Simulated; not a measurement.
Input, command and steps of a relaxation.

```yaml
crystal:
  lattice:
    - [-2.4123119432, 2.4123119432, 8.454361728]
    - [2.4123119432, -2.4123119432, 8.454361728]
    - [2.4123119432, 2.4123119432, -8.454361728]
  atoms:
    - { symbol: Ca, position: [0.6699664058, 0.6699664058, 0.0] }
    - { symbol: Ca, position: [0.3196131449, 0.3196131449, 0.0] }
    - { symbol: Ca, position: [0.4948474328, -0.0051525672, 0.5] }
    - { symbol: Ca, position: [-0.0051525672, 0.4948474328, 0.5] }
    - { symbol: Sb, position: [0.1304087899, 0.1304087899, 0.0] }
    - { symbol: Sb, position: [0.859216794, 0.859216794, 0.0] }
basis:
  ecutwfc: 420
kpoints:
  mp_grid: { grid: [10, 10, 10] }
hamiltonian:
  xc: pbe
scf:
  occupations: { method: gaussian, width: 0.1 }
output:
  forces: true
  stress: true
  eigenvalues: true
relax:
  adjacent_minimum: "off"
  f_tol: 0.01
  max_steps: 30
  cell: { stress_tol: 0.1, fix: [volume] }
```

```bash
dft run input.yaml --threads 1 --pin off --max-ram 2560MiB --backend cpu --events-out ev --progress --plain --runs-dir out
```

Theory: DFT PBE, scalar-relativistic, plane waves, PAW.

The volume is held at 1.03 times that of the relaxed cell.

Of 4 frames 3 are shown, positions in Å and forces in eV/Å; the SCF threshold varies from step to step. Steps run on the plane waves of an earlier cell, with a Pulay correction in the pressure. The basis is chosen afresh for the last frame, the zero of the energies, and at times for earlier ones too; energy and pressure step there, also at an unchanged geometry.

```xyz
6
Lattice="-2.4123 2.4123 8.4544 2.4123 -2.4123 8.4544 2.4123 2.4123 -8.4544" Properties=species:S:1:pos:R:3:forces:R:3 pbc="T T T" step=1 free_energy_over_end_meV_per_atom=0.13 pressure_GPa=-0.98
Ca    0.0000    0.0000   11.3283    0.0000    0.0000    0.0072
Ca    0.0000    0.0000    5.4043    0.0000    0.0000   -0.0027
Ca    0.0000    2.4123   -0.0871    0.0000    0.0000   -0.0026
Ca    2.4123    0.0000   -0.0871    0.0000    0.0000   -0.0026
Sb    0.0000    0.0000    2.2050    0.0000    0.0000   -0.0259
Sb    0.0000    0.0000   14.5283    0.0000    0.0000    0.0266
6
Lattice="-2.4159 2.4159 8.4290 2.4159 -2.4159 8.4290 2.4159 2.4159 -8.4290" Properties=species:S:1:pos:R:3:forces:R:3 pbc="T T T" step=2 free_energy_over_end_meV_per_atom=0.01 pressure_GPa=-0.94
Ca    0.0000    0.0000   11.2960    0.0000    0.0000    0.0029
Ca    0.0000    0.0000    5.3873    0.0000    0.0000   -0.0033
Ca    0.0000    2.4159   -0.0874    0.0000    0.0000    0.0003
Ca    2.4159    0.0000   -0.0874    0.0000    0.0000    0.0003
Sb    0.0000    0.0000    2.1904    0.0000    0.0000    0.0181
Sb    0.0000    0.0000   14.4928    0.0000    0.0000   -0.0181
6
Lattice="-2.4166 2.4166 8.4246 2.4166 -2.4166 8.4246 2.4166 2.4166 -8.4246" Properties=species:S:1:pos:R:3:forces:R:3 pbc="T T T" step=4 free_energy_over_end_meV_per_atom=0.00 pressure_GPa=-0.94
Ca    0.0000    0.0000   11.2893    0.0000    0.0000    0.0028
Ca    0.0000    0.0000    5.3852    0.0000    0.0000   -0.0031
Ca    0.0000    2.4166   -0.0874    0.0000    0.0000    0.0002
Ca    2.4166    0.0000   -0.0874    0.0000    0.0000    0.0002
Sb    0.0000    0.0000    2.1923    0.0000    0.0000    0.0006
Sb    0.0000    0.0000   14.4822    0.0000    0.0000   -0.0006
```

The run took 3 min on 1 thread of Intel(R) Xeon(R) 6975P-C (Granite Rapids) (shared host), peak memory 0.87 GiB.